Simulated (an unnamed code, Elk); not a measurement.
MgSe: functional and spin–orbit coupling in an all-electron code

```
CELL_PARAMETERS angstrom
4.22147 0.00000 0.00000
-2.11073 3.65590 0.00000
0.00000 0.00000 6.81672
ATOMIC_POSITIONS crystal
Mg 0.66667 0.33333 0.49831
Mg 0.33333 0.66667 0.99831
Se 0.66667 0.33333 0.87669
Se 0.33333 0.66667 0.37669
```

Atom numbers follow the list: Mg1, Mg2, Se3, Se4.

The cell is the one relaxed in the Materials Project (mp-1018040), not relaxed further here; entries there can be hypothetical.

Theory: DFT, PBE, all-electron APW+lo, Dirac cores, scalar-relativistic bands in Elk 11.2.3 with local patches.

Settings: a Γ-centred 8×8×4 k mesh, Fermi–Dirac smearing of 0.0272 eV, R·Kmax = 8 on the mean sphere radius, lmax = 10, no spin polarisation; local orbitals for empty d or f shells were added to the species files; the unnamed code's LAPW agrees with Elk's plain run of this crystal within 0.15 eV in the gap (where the two part, Elk's levels and gaps are left out).

Sphere radii are held at Mg 2.14, Se 2.33 bohr in all runs.

Problem. One run gave gap on the k mesh (eV) = 4.12, sphere charge Mg1 (e) = 10.367, sphere charge Se3 (e) = 32.511. Which was it?
A. TB-mBJ exchange potential
B. base (PBE)
C. spin-orbit coupling on

Solution. A. All runs:
| run | gap on the k mesh (eV) | sphere charge Mg1 (e) | sphere charge Se3 (e) |
| --- | --- | --- | --- |
| base (PBE) | 2.67 | 10.423 | 32.423 |
| spin-orbit coupling on | 2.56 | 10.423 | 32.422 |
| TB-mBJ exchange potential | 4.12 | 10.367 | 32.511 |

TB-mBJ is a potential without an energy functional, made for band gaps.

Wall times with 4 atoms in the input: unnamed code, 73 s on one thread of Arm Neoverse V1. Each time covers all that its run computed. The hosts were shared, and the unnamed code was a development build.
